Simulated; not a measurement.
Write the native input for the program that does the following.

```
Task                                : band structure
Functional                          : revPBE
Potentials or basis                 : built-in PAW
Cutoff                              : 420 eV (not typed: the program's choice for these potentials)
k mesh                              : 7 × 7 × 7
Occupations                         : fermi-dirac, width 0.05 eV
Spin                                : no spin polarisation
Path                                : [["G", "X", "W", "K", "G", "L", "U", "W", "L", "K"], ["U", "X"]]
Points for each segment of the path : 14
```

The system is LaTe.

```
La Te
1.0
     0.00000    3.21800    3.21800
     3.21800    0.00000    3.21800
     3.21800    3.21800    0.00000
La Te
1 1
Direct
  0.00000 0.00000 0.00000
  0.50000 0.50000 0.50000
```

These files were run (other wordings do the same):

input.yaml

```yaml
crystal:
  lattice:
    - [0.0, 3.218, 3.218]
    - [3.218, 0.0, 3.218]
    - [3.218, 3.218, 0.0]
  atoms:
    - { symbol: La, position: [0.0, 0.0, 0.0] }
    - { symbol: Te, position: [0.5, 0.5, 0.5] }
hamiltonian:
  xc: revpbe
  pseudopotentials: { kind: paw }
kpoints:
  mp_grid: { grid: [7, 7, 7] }
  band_path:
    path:
      - [[0.0, 0.0, 0.0], [0.5, 0.0, 0.5], [0.5, 0.25, 0.75], [0.375, 0.375, 0.75], [0.0, 0.0, 0.0], [0.5, 0.5, 0.5], [0.625, 0.25, 0.625], [0.5, 0.25, 0.75], [0.5, 0.5, 0.5], [0.375, 0.375, 0.75]]
      - [[0.625, 0.25, 0.625], [0.5, 0.0, 0.5]]
    npoints: 14
scf:
  occupations: { method: fermi_dirac, width: 0.05 }
  n_extra_bands: 6
output:
  forces: true
  stress: true
  eigenvalues: true
  fatbands: false
  write_density: true
  write_potential: true
  elf: true
  volumetric_format: npy
```

Potentials or basis: built-in PAW.

The run is started by

```sh
$ dft run input.yaml --threads 2 --pin off --max-ram 5632MiB --backend cpu --events-out ev --progress --plain --runs-dir out
```

Results of the run:

```
Pressure               : 2.5 GPa
Band gap on the k mesh : none (metal or under the smearing width)
```

Caveat: spin-orbit coupling is left out, which moves the levels of the heavy elements; the PAW data sets come from PBE, with cores solved anew for the run's functional, which leaves a small shift of forces and pressure.

Run time: 1.7 s on 2 threads of Intel(R) Xeon(R) 6975P-C (Granite Rapids), on a shared host, peak memory 0.45 GiB.
